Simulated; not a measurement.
## CdBr₂

Computed with an electronic-structure code (plane waves, PAW, 420 eV cutoff): PBE, scalar-relativistic, no spin polarisation, Γ-centred 10×10×10 mesh, 0.05 eV Gaussian smearing. The datasets are the program's generated set soft_2.

```xyz
3
Lattice="2.0326 1.1735 7.2693 -2.0326 1.1735 7.2693 0.0000 -2.3470 7.2693" Properties=species:S:1:pos:R:3 pbc="T T T"
Cd    0.0000    0.0000    0.0000
Br    0.0000    0.0000    5.7040
Br    0.0000    0.0000   16.1039
```

The chain of runs began from a cell as deposited in COD, expanded in volume. Of that entry: the entry's cell lengths or inner coordinates differ somewhat from later room-temperature determinations. The relaxation kept the space group but changed the cell's proportions, one axis by 9 % at equal volume, so the results may not describe the measured structure. The database's entry of this formula in the relaxed cell's space group, R-3m, has axes of 3.950 × 3.950 × 18.670 Å and 28.03 Å³/atom (1963), the relaxed one 4.065 × 4.065 × 21.808 Å and 34.68.

The cell above was scaled in volume, and shape and atoms were relaxed at each volume within its symmetry. Energies are counted from the cell above.

Cell and atoms are those of this level's equilibrium.

```json
{"V (Å³/atom)": "33.29", "ΔE (meV/atom)": "0.4", "P (GPa)": "0.17", "gap on the mesh (eV)": "2.92"}
{"V (Å³/atom)": "33.99", "ΔE (meV/atom)": "0.1", "P (GPa)": "0.10", "gap on the mesh (eV)": "2.94"}
{"V (Å³/atom)": "34.68", "ΔE (meV/atom)": "0.0", "P (GPa)": "0.00", "gap on the mesh (eV)": "2.96"}
{"V (Å³/atom)": "35.37", "ΔE (meV/atom)": "0.1", "P (GPa)": "-0.11", "gap on the mesh (eV)": "2.97"}
{"V (Å³/atom)": "36.07", "ΔE (meV/atom)": "0.3", "P (GPa)": "-0.14", "gap on the mesh (eV)": "2.99"}
```

Task: Can a bulk modulus be trusted from these points?

Result: No. The energies are smooth (scatter 0.01 meV/atom), but the fit's B0′ of 20.0 is out of the usual range: the curve is too flat or too lopsided over this range, as for soft or weakly bound crystals, and a third-order form can't fix it.

The fit puts its minimum at 34.53 Å³/atom, 0.4 % under the cell above, so zero pressure fixes the volume only loosely here.

Semilocal functionals underestimate band gaps, commonly by a third or more. The structure is built of weakly bound layers, and this functional has no dispersion term, so their spacing and all that hangs on it (volume, the soft elastic constants, low modes, dielectric constants) are poorly given.

Wall time of the runs with 3 atoms in the input, where recorded: PBE fixed-volume relaxation (4 runs), 19 to 22 s each; PBE single point, 24 s. They ran on 2 threads of Intel Xeon Platinum 8488C (Sapphire Rapids). Launch command: `dft run input.yaml --threads 2 --pin off --max-ram 2662MiB --backend cpu --events-out ev --progress --plain --runs-dir out`. This isn't a like-for-like benchmark. The hosts were shared with other jobs. The program was a development build.
